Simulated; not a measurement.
# Sc₂Co: projected DOS by orbital

```xyz
6
Lattice="-3.1885 3.1885 2.8090 3.1885 -3.1885 2.8090 3.1885 3.1885 -2.8090" Properties=species:S:1:pos:R:3 pbc="T T T"
Sc    1.1121    4.3006    0.0000
Sc    2.0764    1.1121    0.0000
Sc    2.0764   -1.1121    2.8090
Sc    1.1121    2.0764    2.8090
Co    0.0000    0.0000    1.4045
Co    0.0000    0.0000    4.2135
```

Atom numbers follow the list: Sc1, Sc2, Sc3, Sc4, Co5, Co6.

The cell is COD entry 1524513, as deposited and not checked against the literature; nothing was relaxed.

Method: DFT, PBE, all-electron LAPW, scalar-relativistic.

Sampling and basis: a Γ-centred 7×7×6 k mesh, Fermi–Dirac smearing of 0.03 eV, basis error target 0.5 meV/atom, spin-polarised from start moments Co5 2, Co6 2 μB (the moments died away, and the run ended non-magnetic); this mesh doesn't keep the crystal's whole symmetry, which leaves small spurious terms.

States per eV for one atom of each kind, in 0.4 eV bins named by their centres, from the Fermi level, projected on a minimal set of Löwdin-orthogonalised atomic shells; orbitals are real harmonics on the Cartesian axes, equal curves share a column, and empty bins are left out, as is all above 2.3 eV, near the top of the computed bands.

Sc1 3d:

```
# E all all_up=all_dn dz2_up=dz2_dn dxz_up=dxz_dn=dyz_up=dyz_dn dx2-y2_up=dx2-y2_dn dxy_up=dxy_dn
-5.1 0.01 0.00 0.00 0.00 0.00 0.00
-4.7 0.02 0.01 0.00 0.00 0.00 0.00
-4.3 0.03 0.02 0.00 0.00 0.00 0.00
-3.9 0.03 0.01 0.00 0.00 0.00 0.00
-3.5 0.06 0.03 0.00 0.01 0.00 0.01
-3.1 0.12 0.06 0.01 0.01 0.01 0.02
-2.7 0.35 0.17 0.03 0.04 0.02 0.05
-2.3 0.72 0.36 0.07 0.07 0.09 0.06
-1.9 0.58 0.29 0.07 0.03 0.11 0.05
-1.5 0.70 0.35 0.08 0.09 0.06 0.03
-1.1 0.50 0.25 0.05 0.05 0.05 0.06
-0.7 0.59 0.29 0.04 0.07 0.03 0.09
-0.3 0.71 0.36 0.04 0.09 0.04 0.09
0.1 1.55 0.78 0.11 0.21 0.08 0.17
0.5 1.39 0.70 0.18 0.11 0.18 0.12
0.9 1.82 0.91 0.14 0.18 0.20 0.19
1.3 1.58 0.79 0.26 0.10 0.15 0.18
1.7 1.21 0.60 0.25 0.06 0.10 0.12
2.1 1.21 0.61 0.10 0.10 0.17 0.14
```

Co5 3d:

```
# E all all_up=all_dn dz2_up=dz2_dn dxz_up=dxz_dn=dyz_up=dyz_dn dx2-y2_up=dx2-y2_dn dxy_up=dxy_dn
-4.7 0.01 0.00 0.00 0.00 0.00 0.00
-4.3 0.01 0.01 0.00 0.00 0.00 0.00
-3.9 0.01 0.01 0.00 0.00 0.00 0.00
-3.5 0.03 0.01 0.01 0.00 0.00 0.00
-3.1 0.11 0.05 0.02 0.01 0.01 0.00
-2.7 0.56 0.28 0.14 0.04 0.05 0.01
-2.3 1.94 0.97 0.23 0.21 0.14 0.17
-1.9 3.83 1.91 0.29 0.36 0.55 0.35
-1.5 5.83 2.91 0.48 0.38 0.67 1.01
-1.1 3.94 1.97 0.41 0.49 0.25 0.34
-0.7 3.01 1.50 0.15 0.56 0.14 0.10
-0.3 0.62 0.31 0.05 0.07 0.08 0.05
0.1 0.45 0.23 0.05 0.05 0.06 0.03
0.5 0.80 0.40 0.03 0.04 0.24 0.04
0.9 0.76 0.38 0.18 0.02 0.09 0.06
1.3 0.93 0.47 0.32 0.03 0.04 0.05
1.7 0.43 0.22 0.08 0.03 0.04 0.04
2.1 0.37 0.18 0.01 0.03 0.04 0.07
```

Sc1 4s:

```
# E all all_up=all_dn
-5.9 0.04 0.02
-5.5 0.08 0.04
-5.1 0.11 0.05
-4.7 0.14 0.07
-4.3 0.16 0.08
-3.9 0.09 0.04
-3.5 0.14 0.07
-3.1 0.23 0.12
-2.7 0.32 0.16
-2.3 0.36 0.18
-1.9 0.10 0.05
-1.5 0.06 0.03
-1.1 0.13 0.06
-0.7 0.14 0.07
-0.3 0.12 0.06
0.1 0.11 0.05
0.5 0.06 0.03
0.9 0.06 0.03
1.3 0.04 0.02
1.7 0.03 0.01
2.1 0.03 0.01
```

Co5 4s:

```
# E all all_up=all_dn
-5.9 0.03 0.01
-5.5 0.07 0.04
-5.1 0.12 0.06
-4.7 0.20 0.10
-4.3 0.28 0.14
-3.9 0.19 0.10
-3.5 0.22 0.11
-3.1 0.24 0.12
-2.7 0.31 0.16
-2.3 0.19 0.10
-1.9 0.13 0.06
-1.5 0.07 0.04
-1.1 0.13 0.06
-0.7 0.07 0.03
-0.3 0.06 0.03
0.1 0.08 0.04
0.5 0.04 0.02
0.9 0.08 0.04
1.3 0.06 0.03
1.7 0.01 0.00
2.1 0.01 0.00
```

Cost: the run behind this (6 atoms in its input) needed 7.2 min on 2 threads (processor not recorded). The program was a development build.
